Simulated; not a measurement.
A crystal relaxed with r2SCAN in a plane-wave code has space group I4/mcm (No. 140) and a = 5.743 Å, c = 8.294 Å.

| atom | site | x | y | z |
| --- | --- | --- | --- | --- |
| Xx | 4b | 0.5000 | 0.0000 | 0.2500 |
| Hf | 4c | 0.5000 | 0.5000 | 0.0000 |
| O | 8h | 0.1959 | 0.6959 | 0.0000 |
| O | 4a | 0.5000 | 0.5000 | 0.2500 |

With r2SCAN the valence top lies at Γ–X (0.73 of the way from Γ) and the conduction bottom at Γ, 4.70 eV higher; the smallest vertical gap, at Γ, is 4.73 eV. The HSE06 gap is indirect, 5.72 eV (Γ–X (0.73 of the way from Γ) to Γ), below the direct gap of 5.79 eV at Γ. PBE gives an indirect gap of 4.17 eV, from Γ–X (0.70 of the way from Γ) to Γ; the least direct gap is 4.18 eV at Γ. Least and direct gap differ so little that the kind isn't settled. Meshes: r2SCAN 6×6×6, HSE06 4×4×4, PBE 6×6×6.

Q: Which element is Xx?
A. Ca
B. Be
C. Mg
D. Sr

A: D. Xx is Sr: SrHfO3 (I4/mcm) from a database structure. Sr has 8 O at 2.61–2.87 Å; Hf has 6 O at 2.07–2.08 Å; O has 2 Hf at 2.08 Å and 2 Sr at 2.61 Å; O has 2 Hf at 2.07 Å and 4 Sr at 2.87 Å.

Calculated for a static, non-magnetic cell.

Spin-orbit coupling is left out, which matters wherever the heavy atoms make up the band edges.

Where an edge lies off the special points, it is a point of the mesh or the k point where a search put PBE's edge or least direct gap, reused for the other functionals, whose own edges may lie a little apart.

The meshes of the hybrids are coarse, so their gaps aren't converged to the digits shown.

Timing: 6 timed runs behind this (inputs of 10 atoms) took 19 s to 6.6 min of wall time each (median 92 s), on 4 threads of Intel Xeon at 2.5 GHz (Skylake/Cascade Lake). Of these: PBE band structure, 19 s; r2SCAN single point, 24 s; PBE relaxation, 72 s; r2SCAN relaxation, 1.9 min; HSE06 single point, 6.6 min. This isn't a like-for-like benchmark. The hosts were shared, and the program was a development build.
